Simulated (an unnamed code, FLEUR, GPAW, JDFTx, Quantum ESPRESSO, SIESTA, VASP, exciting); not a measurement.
## SiC: 9 runs at one level of theory

```
Si C
1.0
     0.00000    2.17900    2.17900
     2.17900    0.00000    2.17900
     2.17900    2.17900    0.00000
Si C
1 1
Cartesian
  0.0000 0.0000 0.0000
  3.2685 3.2685 3.2685
```

Alike in all runs: task band structure; functional LDA; k mesh 10 × 10 × 10; occupations fermi-dirac, width 0.05 eV; no spin polarisation; no spin-orbit coupling. LDA stands for any of its common fits. Pressure is positive in compression and, in plane waves, holds the error of the finite cutoff. Gaps are the smaller of the mesh's and the band path's.

| program and potentials | plane-wave cutoff (eV) | notes | band gap (eV) | pressure (GPa) |
| --- | --- | --- | --- | --- |
| GPAW, PAW data sets generated for this functional | 800 | - | 1.31 | -3.32 |
| SIESTA, files PseudoDojo sr-lda-0.4.1-standard, DZP (energy shift 0.003 Ry) | - | atomic basis | 1.31 | -2.09 |
| JDFTx, PseudoDojo-SR-LDA-0.4.1-standard with smoothed tails | 1116 | - | 1.33 | - |
| GPAW, the program's PAW data sets (release 1.2.1) made for this functional | 800 | - | 1.31 | -3.32 |
| VASP, LDA PAW files C, Si, 520 eV | 520 | - | 1.30 | -4.03 |
| FLEUR, all-electron, FLAPW | - | - | 1.32 | - |
| Quantum ESPRESSO, PseudoDojo 0.4.1 SR LDA stringent | 1116 | - | 1.33 | -4.96 |
| unnamed code, all-electron LAPW, scalar-relativistic | - | - | ? | ? |
| exciting, all-electron LAPW+lo, shipped species files, valence relativity iora* | - | - | 1.32 | - |

Problem. Estimate from the other rows what the run with the unnamed code, all-electron LAPW, scalar-relativistic gave.

Solution. Band gap 1.32 eV; pressure -4.44 GPa. The other rows, which needn't bracket it: band gap 1.30 to 1.33; pressure -4.96 to -2.09.

Timing (inputs of 2 atoms, wall time, on one thread): LDA band structure in the unnamed code, 7.8 s. Time covers all that its run computed. The hosts were shared, so times are rough. The unnamed code was a development build. The version of Quantum ESPRESSO was 7.5.
